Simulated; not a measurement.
Input and command of a calculation (plane waves; scalar-relativistic PAW potentials unless the input names others):

```yaml
crystal:
  lattice:
    - [0.0, 4.4172695491, -4.4172695491]
    - [4.4172695491, 4.4172695491, 0.0]
    - [4.4172695491, 0.0, -4.4172695491]
  atoms:
    - { symbol: Ta, position: [0.25, 0.75, 0.25] }
    - { symbol: Ta, position: [0.25, 0.25, 0.25] }
    - { symbol: Ta, position: [0.75, 0.75, 0.25] }
    - { symbol: Ta, position: [0.75, 0.25, 0.25] }
    - { symbol: Ta, position: [0.25, 0.75, 0.75] }
    - { symbol: Ta, position: [0.25, 0.25, 0.75] }
    - { symbol: Ta, position: [0.75, 0.75, 0.75] }
    - { symbol: Ta, position: [0.75, 0.25, 0.75] }
    - { symbol: "N", position: [0.0, 0.0, 0.5] }
    - { symbol: "N", position: [0.0, 0.5, 0.5] }
    - { symbol: "N", position: [0.5, 0.0, 0.5] }
    - { symbol: "N", position: [0.5, 0.5, 0.5] }
    - { symbol: "N", position: [0.0, 0.0, 1.0] }
    - { symbol: "N", position: [0.0, 0.5, 1.0] }
    - { symbol: "N", position: [0.5, 0.0, 1.0] }
    - { symbol: "N", position: [0.5, 0.5, 1.0] }
basis:
  ecutwfc: 420
  xc_grid: 2
kpoints:
  mp_grid: { grid: [8, 8, 8], shift: [0.0, 0.0, 0.0] }
hamiltonian:
  xc: pbe
scf:
  occupations: { method: fixed }
  max_iter: 50
output:
  forces: true
  eigenvalues: true
  stress: true
```

```bash
dft run input.yaml --threads 4 --pin off --max-ram 10240MiB --backend cpu --events-out ev --progress --plain --runs-dir out
```

Abridged log:
```
Basis set: ecut = 420 eV, 3383 PW (Γ), exchange–correlation on 90×90×90 points (8 copies of the dense FFT grid, shifted against one another)
Bands: 88, of which v1, the nominal top of the filled ones, is band 72 counted from 1 (71 counted from 0)
Symmetry: 384 space group operations
k-points: 29 of 512
SCF iter   1: F=—  HF=-82542.671146 eV  |F-HF|=—  |Δ(HF+E_count)|=         —  Δρ=1.39e-3  dr2=5.91e-4  ethr=1.77e-3  ⟨swp⟩=5.1  Hψ=8651  notcnv=0  defer=344
SCF iter   2: F=—  HF=-82542.670880 eV  |F-HF|=—  |Δ(HF+E_count)|=   2.66e-4  Δρ=8.28e-4  dr2=2.59e-4  ethr=4.11e-7  ⟨swp⟩=3.0  Hψ=5689  notcnv=0  defer=388
SCF iter   3: F=—  HF=-82542.671958 eV  |F-HF|=—  |Δ(HF+E_count)|=   1.08e-3  Δρ=3.27e-4  dr2=1.63e-4  ethr=1.80e-7  ⟨swp⟩=2.0  Hψ=3473  notcnv=0  defer=358
SCF iter   4: F=—  HF=-82542.671952 eV  |F-HF|=—  |Δ(HF+E_count)|=   5.97e-6  Δρ=8.93e-5  dr2=9.56e-6  ethr=1.13e-7  ⟨swp⟩=2.0  Hψ=3406  notcnv=0  defer=297
SCF iter   5: F=—  HF=-82542.672098 eV  |F-HF|=—  |Δ(HF+E_count)|=   1.47e-4  Δρ=2.36e-5  dr2=7.30e-7  ethr=6.64e-9  ⟨swp⟩=2.0  Hψ=3418  notcnv=0  defer=289
SCF iter   6: F=-82542.672098 eV  HF=-82542.672098 eV  |F-HF|=5.83e-8  |Δ(HF+E_count)|=   1.93e-7  Δρ=9.13e-6  dr2=9.12e-8  ethr=6.94e-11  ⟨swp⟩=10.0  Hψ=12144  notcnv=0
SCF 1 converged in 6 iterations: F = -82542.672098 eV  dr2 = 9.12e-8
SCF converged after 6 iterations
Free energy (F): -82542.672098 eV
Harris-Foulkes:  -82542.672098 eV  (|F-HF|=5.83e-8)
Internal energy: -82542.672098 eV  (E = F + TS)
E sigma→0 (E₀):  -82542.672098 eV
Fermi energy:    22.112397 eV
--- Forces (eV/Å), atoms counted from 1 ---
  atom   1  Ta     0.00000000     0.00000000     0.00000000
  atom   2  Ta     0.00000000     0.00000000     0.00000000
  atom   3  Ta     0.00000000     0.00000000     0.00000000
  atom   4  Ta     0.00000000     0.00000000     0.00000000
  atom   5  Ta     0.00000000     0.00000000     0.00000000
  atom   6  Ta     0.00000000     0.00000000     0.00000000
  atom   7  Ta     0.00000000     0.00000000     0.00000000
  atom   8  Ta     0.00000000     0.00000000     0.00000000
  atom   9  N      0.00000000     0.00000000     0.00000000
  atom  10  N      0.00000000     0.00000000     0.00000000
  atom  11  N      0.00000000     0.00000000     0.00000000
  atom  12  N      0.00000000     0.00000000     0.00000000
  atom  13  N      0.00000000     0.00000000     0.00000000
  atom  14  N      0.00000000     0.00000000     0.00000000
  atom  15  N      0.00000000     0.00000000     0.00000000
  atom  16  N      0.00000000     0.00000000     0.00000000
--- Stress (GPa, compression-positive) ---
        0.738437       0.000000       0.000000
        0.000000       0.738437       0.000000
        0.000000       0.000000       0.738437
  P = ⅓ Tr σ = 0.7384 GPa (7.384 kbar)
```

Q: What should be changed?

A: The fault is fixed occupations on a metal: they fill the same number of bands at every k-point, while the true filling differs from point to point (scf.occupations: {"method": "gaussian", "width": 0.1} → {"method": "fixed"}, the first being the value of the sound run). Setting it back cures it. The log, from which this was withheld above, says: «WARN: a fill by count may have filled part of one level: at k-index 15 the highest filled band, 20.809491 eV, and the lowest empty band, 20.809491 eV, stand 0.000e0 eV apart, within the solve's uncertainty, 3.162e-4 eV. If they are one level, whatever splits it, however little, can move the result. A smearing (`scf.occupations.method` with a `width`) well over the split that the run's distortions make …» The run converged all the same, with an energy at zero smearing 40.15 meV/atom above the reference's, pressure 0.74 GPa, largest force 0.000 eV/Å, no gap on the mesh, so convergence alone doesn't show that an input is right. A reference run from the same start on usual settings converged with pressure 0.00 GPa, largest force 0.000 eV/Å, no gap on the mesh.

It took 9.3 s on 4 threads of Arm Neoverse V1, on a shared host, peak memory 0.83 GiB.